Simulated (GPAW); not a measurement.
## Mn3ZnC in GPAW: convergence with plane-wave cutoff (eV)

Input of the first run (plane-wave cutoff (eV) 300); the others differ in this setting and in those tied to it:

Contents of run.py:

```python
from ase.dft.bandgap import bandgap
from ase.io import read, write
from ase.units import GPa
from gpaw import GPAW, PW

atoms = read('Mn3ZnC.xyz')
atoms.set_initial_magnetic_moments([0.0, 4.0, 4.0, 4.0, 0.0])

calc = GPAW(mode=PW(300),
            xc='PBE',
            kpts={'size': (4, 4, 4), 'gamma': True},
            occupations={'name': 'fermi-dirac', 'width': 0.05},
            nbands=52,
            convergence={'density': 1e-05, 'energy': 1e-05},
            maxiter=100,
            txt='gpaw.txt')
atoms.calc = calc
energy = atoms.get_potential_energy()
forces = atoms.get_forces()
stress = atoms.get_stress()
calc.write('gs.gpw')
write('result.traj', atoms)
print(f'Energy: {energy:.6f} eV')
print('Forces (eV/A):')
print(forces.round(4))
print('Stress (GPa):', (stress / GPa).round(3))
print('Moments:', calc.get_magnetic_moments().round(3))
print('Fermi level:', round(calc.get_fermi_level(), 4), 'eV')
print(f'Gap: {bandgap(calc)[0]:.4f} eV, direct: {bandgap(calc, direct=True)[0]:.4f} eV')
```

Mn3ZnC.xyz

```xyz
5
Lattice="3.8755370000 0.0000000000 0.0000000000 0.0000000000 3.8755370000 0.0000000000 0.0000000000 0.0000000000 3.8755370000" Properties=species:S:1:pos:R:3 pbc="T T T"
Zn     0.0000000000      0.0000000000      0.0000000000
Mn     1.9377685000      0.0000000000      1.9377685000
Mn     1.9377685000      1.9377685000      0.0000000000
Mn     0.0000000000      1.9377685000      1.9377685000
C      1.9377685000      1.9377685000      1.9377685000
```

Potentials or basis: GPAW PAW data sets (gpaw-data 1.2.1), pw.

Command:

```console
$ OMP_NUM_THREADS=1 python run.py
```

The cell comes from a database or a generator and needn't be the stable form of this composition.

Hardware: 1 thread of Arm Neoverse V1, on a shared host.

**Question.** The values tried are 300, 350, 400, 500, 600, 700, 800, 1000, 1200, loosest first. From which on does the energy stay within 1 meV/atom of the tightest run that finished?

**Answer.** From 1000 on.

```csv
plane-wave cutoff (eV),"energy less the tightest run, at zero smearing (meV/atom)",pressure (GPa),largest site moment (μB),SCF cycles,CPU time (s),peak memory (GiB)
300,220.60,-10.02,2.29,14,23,0.16
350,90.40,-5.60,2.30,13,33,0.17
400,35.64,-2.90,2.30,14,36,0.17
500,6.67,-0.69,2.31,14,38,0.19
600,4.34,-0.40,2.31,14,63,0.22
700,3.62,-0.44,2.31,14,68,0.23
800,2.42,-0.47,2.31,14,92,0.26
1000,0.64,-0.44,2.31,14,120,0.32
1200,0.00,-0.40,2.31,14,120,0.37
```

Against the tightest run, the pressure stays within 0.1 GPa from 600 on; the largest site moment stays within 0.02 μB from 300 on. The tightest run that finished is the yardstick and may itself not be fully converged.

Caveat, for the tightest run too: the k mesh is coarse (spacing up to 0.41 Å⁻¹), so the values aren't converged.
